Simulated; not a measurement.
**Ti3AlC: debugging inputs**

This session on Ti3AlC sets out to alter the input in ways that users do by mistake, and trace each outcome to its cause.

Program: an electronic-structure code. Level of theory: DFT PBE, scalar-relativistic, plane waves, PAW for the base; runs at other levels say so in their headings and inputs. These are calculated values, not measurements.

### 1 The system as given

It takes space group Pm-3m (No. 221, cubic). The conventional cell has a = 4.170 Å, b = 4.170 Å, c = 4.170 Å, α = 90.00°, β = 90.00°, γ = 90.00°. Ti (site symmetry 4/mmm) has 2 C at 2.08 Å as nearest neighbours. Al (site symmetry m-3m) is surrounded by 12 Ti at 2.95 Å. C (site symmetry m-3m) has 6 Ti at 2.08 Å as nearest neighbours.

Coordinates:

```
CELL_PARAMETERS angstrom
4.16994 0.00000 0.00000
0.00000 4.16994 0.00000
0.00000 0.00000 4.16994
ATOMIC_POSITIONS crystal
Ti 0.50000 0.50000 0.00000
Ti 0.50000 0.00000 0.50000
Ti 0.00000 0.50000 0.50000
Al 0.00000 0.00000 0.00000
C 0.50000 0.50000 0.50000
```

The structure comes from the Materials Project (structure only); it is used as listed.

### 2 The base input

The input, input.yaml:

```yaml
crystal:
  lattice:
    - [4.16993733, 0.0, 0.0]
    - [0.0, 4.16993733, 0.0]
    - [0.0, 0.0, 4.16993733]
  atoms:
    - { symbol: Ti, position: [0.5, 0.5, 0.0] }
    - { symbol: Ti, position: [0.5, 0.0, 0.5] }
    - { symbol: Ti, position: [0.0, 0.5, 0.5] }
    - { symbol: Al, position: [0.0, 0.0, 0.0] }
    - { symbol: C, position: [0.5, 0.5, 0.5] }
basis:
  ecutwfc: 420
kpoints:
  mp_grid: { grid: [8, 8, 8] }
hamiltonian:
  xc: pbe
scf:
  occupations: { method: gaussian, width: 0.1 }
output:
  forces: true
  stress: true
  eigenvalues: true
  populations: true
```


The trials below also drop the population analysis, and some take a cap on SCF cycles, a coarser mesh or a wider smearing so that they end quickly.

### 3 Trial 1

The input, input.yaml:

```yaml
crystal:
  lattice:
    - [7.8800426511, 0.0, 0.0]
    - [0.0, 7.8800426511, 0.0]
    - [0.0, 0.0, 7.8800426511]
  atoms:
    - { symbol: Ti, position: [0.5, 0.5, 0.0] }
    - { symbol: Ti, position: [0.5, 0.0, 0.5] }
    - { symbol: Ti, position: [0.0, 0.5, 0.5] }
    - { symbol: Al, position: [0.0, 0.0, 0.0] }
    - { symbol: C, position: [0.5, 0.5, 0.5] }
basis:
  ecutwfc: 420
kpoints:
  mp_grid: { grid: [4, 4, 4] }
hamiltonian:
  xc: pbe
scf:
  occupations: { method: gaussian, width: 0.1 }
  max_iter: 85
output:
  forces: true
  stress: true
  eigenvalues: true
```

Launch:

```
dft run input.yaml --threads 1 --pin off --max-ram 2560MiB --backend cpu --events-out ev --progress --plain --runs-dir out
```

Output, shortened:

```text
Warning: RAYON_NUM_THREADS=1 ignored (pool sized by the plan → 1); use --threads N
band count auto-derived: 35, from the close of a first SCF at 27 (N_el = 43.0; filled up to band 22; 27 by the electrons, moments and atoms)
[...]
Pseudopotentials: kind: paw
Pseudopotential: Ti, paw, valence charge 12, recommended cutoff 420 eV (normal), Ti.paw
Pseudopotential: Al, paw, valence charge 3, recommended cutoff 420 eV (normal), Al.paw
Pseudopotential: C, paw, valence charge 4, recommended cutoff 420 eV (normal), C.paw
Functional definition: PBE
[...]
Crystal: 5 atoms, lattice volume = 489.312 Å³
Basis set: ecut = 420 eV, 9627 PW (Γ), exchange–correlation on 108×108×108 points (8 copies of the dense FFT grid, shifted against one another)
Bands: 27, of which v1, the nominal top of the filled ones, is band 22 counted from 1 (21 counted from 0)
Symmetry: 48 space group operations
Space group: Pm-3m (ITA 221), of the structure as read, at distance tolerance 7.9e-5 Å
k-points: 10 of 64
[...]
SCF iter   1: F=—  HF=-8260.369500 eV  |F-HF|=—  |Δ(HF+E_count)|=         —  Δρ=1.36e-2  dr2=1.50e0  ethr=1.77e-3  ⟨swp⟩=3.8  Hψ=984  notcnv=0
[...]
SCF 1, on 27 bands, converged in 20 iterations: F = -8260.296060 eV; the run's SCF on all bands comes behind
The result of the SCF on 27 bands, without a stress, told ahead of the SCF on all bands, whose result is the run's:
SCF converged after 20 iterations
Free energy (F): -8260.296060 eV
[...]
E sigma→0 (E₀):  -8260.177862 eV
Entropy (-TS):   -0.236396 eV (-47.279 meV/atom)
Fermi energy:    -0.900610 eV
[...]
--- Forces (eV/Å), atoms counted from 1 ---
  atom   1  Ti     0.00000000    -0.00000000     0.00000000
  atom   2  Ti     0.00000000    -0.00000000     0.00000000
  atom   3  Ti     0.00000000    -0.00000000     0.00000000
  atom   4  Al    -0.00000000    -0.00000000     0.00000000
  atom   5  C      0.00000000     0.00000000     0.00000000
[...]
--- Band table (eV; the first three rows and the last of 10) ---
[...]
Of that result alone: the bands leave out some 1.891e-2 electrons a cell, over the threshold 1e-3 (by scf.eigensolver.empty_state_threshold): the first level above them, at -0.7752 eV, would hold 7.617e-2 of 2 at k-index 0, k = (0.0000, 0.0000, 0.0000) — in the run's first SCF, on fewer [...]
SCF iter   7: F=-8260.296527 eV  HF=-8260.296527 eV  |F-HF|=1.27e-9  |Δ(HF+E_count)|=   7.43e-9  Δρ=7.24e-7  dr2=2.18e-9  ethr=2.33e-10  ⟨swp⟩=5.0  Hψ=1016  notcnv=0
[...]
SCF converged after 27 iterations (20 of them on 27 bands)
Free energy (F): -8260.296527 eV
[...]
E sigma→0 (E₀):  -8260.176144 eV
Entropy (-TS):   -0.240765 eV (-48.153 meV/atom)
Fermi energy:    -0.900985 eV
[...]
--- Forces (eV/Å), atoms counted from 1 ---
  atom   1  Ti     0.00000000     0.00000000     0.00000000
  atom   2  Ti     0.00000000    -0.00000000     0.00000000
  atom   3  Ti     0.00000000    -0.00000000     0.00000000
[...]
--- Stress (GPa, compression-positive) ---
       -2.966195       0.000000       0.000000
        0.000000      -2.966195       0.000000
        0.000000       0.000000      -2.966195
  P = ⅓ Tr σ = -2.9662 GPa (-29.662 kbar)
--- Band table (eV; the first three rows and the last of 10) ---
[...]
```

Run time: 59 s. Hardware: 1 thread of Intel Xeon at 2.50GHz (Skylake/Cascade Lake), shared host; peak memory 0.63 GiB.

What went wrong: The run finishes without an error. The fault is lattice vectors in bohr read as angstrom. Every length is 1.89 times too long, so the atoms are nearly free. It gives an energy at zero smearing 6.06 eV per atom above the sound run's and a pressure of -3.0 GPa against 1.0. The cure is the vectors in angstrom.

### 4 Trial 2: the input is changed

Edit input.yaml of step 2 so:

```diff
@@ -12,3 +12,3 @@
 basis:
-  ecutwfc: 420
+  ecutwfc: 130
 kpoints:
@@ -19,2 +19,3 @@
   occupations: { method: gaussian, width: 0.1 }
+  max_iter: 72
 output:
@@ -23,2 +24 @@
   eigenvalues: true
-  populations: true
```

Launch:

```
dft run input.yaml --threads 1 --pin off --max-ram 2560MiB --backend cpu --events-out ev --progress --plain --runs-dir out
```

Output, shortened:

```text
Warning: basis.ecutwfc = 130 eV is below the records' recommended 420 eV, and the density's cutoff is lower with it unless basis.ecutrho_ratio is high enough to keep the records' density cutoff: compare with a run at a higher cutoff
Warning: RAYON_NUM_THREADS=1 ignored (pool sized by the plan → 1); use --threads N
[...]
Pseudopotentials: kind: paw
Pseudopotential: Ti, paw, valence charge 12, recommended cutoff 420 eV (normal), Ti.paw
Pseudopotential: Al, paw, valence charge 3, recommended cutoff 420 eV (normal), Al.paw
Pseudopotential: C, paw, valence charge 4, recommended cutoff 420 eV (normal), C.paw
Functional definition: PBE
[...]
Crystal: 5 atoms, lattice volume = 72.508 Å³
Basis set: ecut = 130 eV, 251 PW (Γ), exchange–correlation on 32×32×32 points (8 copies of the dense FFT grid, shifted against one another)
Bands: 27, of which v1, the nominal top of the filled ones, is band 22 counted from 1 (21 counted from 0)
Symmetry: 48 space group operations
Space group: Pm-3m (ITA 221), of the structure as read, at distance tolerance 4.2e-5 Å
k-points: 35 of 512
[...]
SCF iter   1: F=—  HF=-8190.063183 eV  |F-HF|=—  |Δ(HF+E_count)|=         —  Δρ=2.95e-1  dr2=4.40e1  ethr=1.77e-3  ⟨swp⟩=5.7  Hψ=4227  notcnv=0
[...]
SCF iter  10: F=-8161.512052 eV  HF=-8161.512052 eV  |F-HF|=2.68e-8  |Δ(HF+E_count)|=   2.32e-7  Δρ=7.79e-6  dr2=3.98e-8  ethr=2.33e-10  ⟨swp⟩=2.1  Hψ=3344  notcnv=0
[...]
SCF converged after 10 iterations
Free energy (F): -8161.512052 eV
[...]
E sigma→0 (E₀):  -8161.500745 eV
Entropy (-TS):   -0.022616 eV (-4.523 meV/atom)
Fermi energy:    13.225999 eV
[...]
--- Forces (eV/Å), atoms counted from 1 ---
  atom   1  Ti     0.00000000     0.00000000     0.00000000
  atom   2  Ti     0.00000000    -0.00000000     0.00000000
  atom   3  Ti     0.00000000    -0.00000000     0.00000000
  atom   4  Al    -0.00000000    -0.00000000    -0.00000000
  atom   5  C      0.00000000     0.00000000    -0.00000000
[...]
--- Stress (GPa, compression-positive) ---
      -10.006186      -0.000000       0.000000
        0.000000     -10.006186       0.000000
        0.000000       0.000000     -10.006186
  P = ⅓ Tr σ = -10.0062 GPa (-100.062 kbar)
--- Band table (eV; the first three rows and the last of 35) ---
[...]
```

It took 3.9 s on 1 thread of Intel Xeon at 2.50GHz (Skylake/Cascade Lake), shared host; peak memory 0.32 GiB.

Cause: The run finishes without an error. The fault is a cutoff far under the potentials' need. The plane waves can't represent the pseudo-wavefunctions. It gives an energy at zero smearing 25.79 eV per atom above the sound run's and a pressure of -10.0 GPa against 1.0. The cure is the recommended cutoff.

### 5 Trial 3

Edit input.yaml of step 2 so:

```diff
@@ -9,4 +9,4 @@
     - { symbol: Ti, position: [0.0, 0.5, 0.5] }
-    - { symbol: Al, position: [0.0, 0.0, 0.0] }
-    - { symbol: C, position: [0.5, 0.5, 0.5] }
+    - { symbol: Al, position: [0.5, 0.5, 0.5] }
+    - { symbol: C, position: [0.0, 0.0, 0.0] }
 basis:
@@ -19,2 +19,3 @@
   occupations: { method: gaussian, width: 0.1 }
+  max_iter: 91
 output:
@@ -23,2 +24 @@
   eigenvalues: true
-  populations: true
```

Launch:

```
dft run input.yaml --threads 1 --pin off --max-ram 2560MiB --backend cpu --events-out ev --progress --plain --runs-dir out
```

Output, shortened:

```text
Warning: RAYON_NUM_THREADS=1 ignored (pool sized by the plan → 1); use --threads N
[...]
Pseudopotentials: kind: paw
Pseudopotential: Ti, paw, valence charge 12, recommended cutoff 420 eV (normal), Ti.paw
Pseudopotential: Al, paw, valence charge 3, recommended cutoff 420 eV (normal), Al.paw
Pseudopotential: C, paw, valence charge 4, recommended cutoff 420 eV (normal), C.paw
Functional definition: PBE
[...]
Crystal: 5 atoms, lattice volume = 72.508 Å³
Basis set: ecut = 420 eV, 1365 PW (Γ), exchange–correlation on 60×60×60 points (8 copies of the dense FFT grid, shifted against one another)
Bands: 27, of which v1, the nominal top of the filled ones, is band 22 counted from 1 (21 counted from 0)
Symmetry: 48 space group operations
Space group: Pm-3m (ITA 221), of the structure as read, at distance tolerance 4.2e-5 Å
k-points: 35 of 512
[...]
SCF iter   1: F=—  HF=-8276.028729 eV  |F-HF|=—  |Δ(HF+E_count)|=         —  Δρ=1.51e-2  dr2=2.41e-1  ethr=1.77e-3  ⟨swp⟩=4.6  Hψ=3579  notcnv=0
[...]
SCF iter   7: F=-8275.949875 eV  HF=-8275.949875 eV  |F-HF|=5.38e-9  |Δ(HF+E_count)|=   1.98e-7  Δρ=9.80e-6  dr2=6.41e-8  ethr=2.33e-10  ⟨swp⟩=7.5  Hψ=3712  notcnv=0
[...]
SCF converged after 7 iterations
Free energy (F): -8275.949875 eV
[...]
E sigma→0 (E₀):  -8275.934310 eV
Entropy (-TS):   -0.031130 eV (-6.226 meV/atom)
Fermi energy:    12.004174 eV
[...]
--- Forces (eV/Å), atoms counted from 1 ---
  atom   1  Ti     0.00000000     0.00000000    -0.00000000
  atom   2  Ti     0.00000000    -0.00000000    -0.00000000
  atom   3  Ti     0.00000000    -0.00000000    -0.00000000
  atom   4  Al     0.00000000    -0.00000000     0.00000000
  atom   5  C     -0.00000000    -0.00000000    -0.00000000
[...]
--- Stress (GPa, compression-positive) ---
       33.549592      -0.000000       0.000000
        0.000000      33.549592      -0.000000
        0.000000       0.000000      33.549592
  P = ⅓ Tr σ = 33.5496 GPa (335.496 kbar)
--- Band table (eV; the first three rows and the last of 35) ---
[... band rows left out ...]
[...]
```

Run time: 7.6 s. Hardware: 1 thread of Intel Xeon at 2.50GHz (Skylake/Cascade Lake), shared host; peak memory 0.38 GiB.

Cause: The run ends without an error, yet its numbers are not those of the crystal and state that were meant. The fault is two atoms' positions swapped. Two unlike atoms sit on each other's sites. It gives an energy at zero smearing 2.91 eV per atom above the sound run's and a pressure of 33.5 GPa against 1.0. Remedy: the atoms on their own sites.

### 6 Trial 4: an altered input

Edit input.yaml of step 2 so:

```diff
@@ -17,2 +17,3 @@
   xc: pbe
+  hubbard: { sites: [{ species: Al, l: f, u_eff: 4.0 }] }
 scf:
@@ -23,2 +24 @@
   eigenvalues: true
-  populations: true
```

Launch:

```
dft run input.yaml --threads 1 --pin off --max-ram 2560MiB --backend cpu --events-out ev --progress --plain --runs-dir out
```

Output:

```text
Error: inconsistent input (hamiltonian.hubbard.sites[].l, hamiltonian.hubbard.sites[].shell): the file of Al doesn't list 4f, and it can't be added: PBE doesn't bind the shell 4f of the free atom, whose level lies at +1.02 eV. Type an atom or ion with it (hamiltonian.pseudopotentials.projection_atoms), take another file or name another shell
```

It took 0.36 s on 1 thread of Intel Xeon at 2.50GHz (Skylake/Cascade Lake), shared host; peak memory 0.088 GiB.

Cause: The input was turned down. The fault is a Hubbard U on a shell that the atom lacks. The term needs an orbital to project on. The cure is the entry removed.

### 7 Summary of results

```
quantity                                                              value
 trial 1  lattice vectors in bohr read as angstrom: converged, wrong result
 trial 2   a cutoff far under the potentials' need: converged, wrong result
 trial 3              two atoms' positions swapped: converged, wrong result
 trial 4                a Hubbard U on a shell that the atom lacks: refused
```

**Reading.** Of the 4 altered inputs in this session: 1 refused and 3 finished with a wrong result. Those that finish are the dangerous kind: their numbers look like results, and only the log's warnings or a comparison with a sound run give them away. In some runs cutoff or mesh lie under the advised values, so their numbers carry a basis error.
